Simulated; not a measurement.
The system is InP.

```xyz
4
Lattice="4.1681 0.0000 0.0000 -2.0841 3.6097 0.0000 0.0000 0.0000 6.8400" Properties=species:S:1:pos:R:3 pbc="T T T"
In    0.0000    2.4065    0.0013
In    2.0841    1.2032    3.4213
P     0.0000    2.4065    2.5637
P     2.0841    1.2032    5.9837
```

Measurements of this composition are mostly on another form, of space group No. 216.

Base run:

| Item | Value |
| --- | --- |
| Program | unnamed code |
| Functional | PBE |
| Potentials or basis | built-in PAW |
| Cutoff | 420 eV (not typed: the program's choice for these potentials) |
| k mesh | 5 × 5 × 3 |
| Occupations | fermi-dirac, width 0.05 eV |
| Spin | spin-orbit coupling, no magnetisation |

Its results: band gap on the k mesh 0.63 eV, direct; pressure 1.7 GPa; largest force 0.007 eV/Å.

Task: The run is repeated on the same cell with these changes: functional from PBE to r2SCAN; cutoff from 420 eV (not typed: the program's choice for these potentials) to 500 eV (not typed: the program's choice for these potentials). What comes out?

Result: Band gap on the k mesh 1.08 eV, direct; pressure 0.0 GPa; largest force 0.008 eV/Å.

r2SCAN gives the wider gap, since meta-GGAs in the generalised Kohn-Sham scheme recover part of the derivative discontinuity.

Caveats: the PAW data sets come from PBE, with cores solved anew for the run's functional, which leaves a small shift of forces and pressure (some runs).

Wall time of the runs with 4 atoms in the input: PBE band structure with spin-orbit coupling, 66 s; r2SCAN band structure with spin-orbit coupling, 2.1 min. They ran on 2 threads of Intel Xeon at 2.7 GHz. Launch command: `dft run input.yaml --threads 2 --pin off --max-ram 5632MiB --backend cpu --events-out ev --progress --plain --runs-dir out`. This isn't a like-for-like benchmark. The hosts were shared with other jobs. The program was a development build.
